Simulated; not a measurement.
# InTe: pressure against volume

One table from this session's results is given with a row withheld; the runs are named, their logs left out.

Program: an electronic-structure code. Level of theory: DFT PBEsol, scalar-relativistic. These are calculated values, not measurements.

### Starting point

The structure is cubic, space group Pm-3m (No. 221). The conventional cell has a = 3.882 Å, b = 3.882 Å, c = 3.882 Å, α = 90.00°, β = 90.00°, γ = 90.00°. In (site symmetry m-3m) is surrounded by 8 Te at 3.36 Å. Around Te (site symmetry m-3m) lie 8 In at 3.36 Å.

As a file:

```
In Te
1.0
     3.88236    0.00000    0.00000
     0.00000    3.88236    0.00000
     0.00000    0.00000    3.88236
In Te
1 1
Direct
  0.00000 0.00000 0.00000
  0.50000 0.50000 0.50000
```

The cell is one relaxed in the Materials Project, used as it stands.

Atoms are numbered in the order of the input: In1, Te2.

The first run:

Input file input.yaml:

```yaml
crystal:
  lattice:
    - [3.8165406414, 0.0, 0.0]
    - [0.0, 3.8165406414, 0.0]
    - [0.0, 0.0, 3.8165406414]
  atoms:
    - { symbol: In, position: [0.0, 0.0, 0.0] }
    - { symbol: Te, position: [0.5, 0.5, 0.5] }
kpoints:
  mp_grid: { grid: [11, 11, 11] }
scf:
  occupations: { method: fermi_dirac, width: 0.05 }
hamiltonian:
  xc: pbesol
  pseudopotentials: { kind: all_electron, lapw: { basis_error: 0.0005 } }
output:
  forces: true
  stress: true
  eigenvalues: true
```

On the command line:

```console
$ dft run input.yaml --threads 1 --pin off --max-ram 2048MiB --backend cpu --events-out ev --progress --plain --runs-dir out
```

Among the steps run: Volume × 0.95, LAPW; Volume × 0.95, PAW; Volume × 0.95, crystal datasets; Volume × 0.975, LAPW; Volume × 0.975, PAW; Volume × 1.025, LAPW; Volume × 1.025, PAW; Volume × 1.05, LAPW; Volume × 1.05, PAW; Volume × 1.05, crystal datasets.

One of the session's tables, all rows but one given; the rest of the session is left out.

It belongs to the step «Fits». 

| method | volume (Å³/atom) | pressure (GPa) |
| --- | --- | --- |
| LAPW | 27.796 | -0.86 |
| LAPW | 28.527 | -1.83 |
| LAPW | 29.259 | -2.68 |
| LAPW | 29.990 | -3.43 |
| LAPW | 30.722 | -4.09 |
| PAW | 27.796 | -0.87 |
| PAW | 28.527 | -1.84 |
| PAW | 29.259 | -2.68 |
| PAW | 29.990 | ? |
| PAW | 30.722 | -4.09 |
| crystal datasets | 27.796 | -0.86 |
| crystal datasets | 29.259 | -2.68 |
| crystal datasets | 30.722 | -4.09 |

Estimate the missing values for PAW, 29.990.

**Answer.** pressure (GPa): -3.44. In the column «pressure (GPa)» it lies between crystal datasets, 30.722 (-4.09) and LAPW, 29.990 (-3.43).

To keep in mind: Warnings in the runs' records: gradients without spin orbit, crystal datasets made.

Run times: 13 timed runs behind this (inputs of 2 atoms) took 4.6 to 26 s of wall time each (median 9.6 s), on one thread of Arm Neoverse V2. The hosts were shared with other jobs. The program was a development build.
